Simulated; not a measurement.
Crystal: TiPd.

```
Pd Ti
1.0
     3.18000    0.00000    0.00000
     0.00000    3.18000    0.00000
     0.00000    0.00000    3.18000
Pd Ti
1 1
Direct
  0.00000 0.00000 0.00000
  0.50000 0.50000 0.50000
```

| Property | Result |
| --- | --- |
| Program | unnamed code |
| Task | relaxation of cell and atoms |
| Functional | BLYP |
| Dispersion | D3(BJ) |
| Potentials or basis | all-electron LAPW, scalar-relativistic |
| Basis error allowed | 0.001 eV/atom |
| k mesh | 8 × 8 × 8 |
| Occupations | fermi-dirac, width 0.05 eV |
| Spin | no spin polarisation |

At the start: volume 16.08 Å³/atom.

Question: Where does the relaxation end?

Answer: Over 5 steps the energy falls by 31.7 meV/atom and the volume is 15.08 Å³/atom (-6.2 %); space group Pm-3m (No. 221, to 0.05 Å).

The path:
```
step  energy change (eV)  largest force (eV/Å)  volume (Å³)
   1              0.0000                0.0000        32.16
   2             -0.0625                0.0000        30.39
   3             -0.0634                0.0000        30.14
   4             -0.0634                0.0000        30.16
   5             -0.0634                0.0000        30.16
```

Final structure:
```xyz
2
Lattice="3.1129 0.0000 0.0000 0.0000 3.1129 0.0000 0.0000 0.0000 3.1129" Properties=species:S:1:pos:R:3 pbc="T T T"
Pd    0.0000    0.0000    0.0000
Ti    1.5565    1.5565    1.5565
```

Timing: the BLYP+D3(BJ) cell relaxation behind this (2 atoms in its input) took 41 s of wall time on one thread of Arm Neoverse V1, with a peak memory of 0.32 GiB. Launch command: `dft run input.yaml --threads 1 --pin off --max-ram 3072MiB --backend cpu --events-out ev --progress --plain --runs-dir out`. The host was shared, so the time is rough. The program was a development build.
